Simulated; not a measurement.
Runs of the program on Rh. Symmetry: P6_3/mmc, No. 194, hexagonal system. Conventional cell: a = 2.731 Å, b = 2.731 Å, c = 4.428 Å, α = 90.00°, β = 90.00°, γ = 120.00°. Rh (site symmetry -6m2) has 12 Rh at 2.72 to 2.73 Å as nearest neighbours. This isn't the form of Rh at room conditions, which is fcc.

| task | level | k mesh | cutoff (eV) | pressure (GPa) | V0 of scaled cells (Å³/atom) | B0 (GPa) |
| --- | --- | --- | --- | --- | --- | --- |
| equation of state | PBEsol | 11 × 11 × 6 | - | - | 13.56 | (a) |
| band structure | LDA | 11 × 11 × 6 | 270 | -19.4 | - | - |
| band structure | PBEsol | 8 × 8 × 4 | 270 | -13.6 | - | - |
| equation of state | r2SCAN | 11 × 11 × 6 | - | - | (b) | 279 |
| single point | PBEsol | 11 × 11 × 6 | 270 | -13.7 | - | - |

Alike in all rows: potentials or basis all-electron LAPW, scalar-relativistic; no spin polarisation; cell as given; smearing fermi-dirac 0.05 eV; basis error allowed 0.001 eV/atom.

Task: Estimate the missing entries.

Result: (a) 293; (b) 13.77.

Caveats: the cell was scaled at fixed shape and fractional positions, which overstates the stiffness of a crystal with free parameters, most of all of layers and chains (some runs); the k mesh is thin for a metal, which can move the energy by tens of meV per atom (some runs).

Not every run made on this cell is shown here.

Wall-clock times with 2 atoms in the input: PBEsol band structure, 15 s; PBEsol single point, 22 s; LDA band structure, 37 s; PBEsol equation of state, 2.7 min; r2SCAN equation of state, 3.2 min. They ran on one thread of various Arm Neoverse and Intel Xeon processors. This isn't a like-for-like benchmark. The hosts were shared with other jobs. The program was a development build.
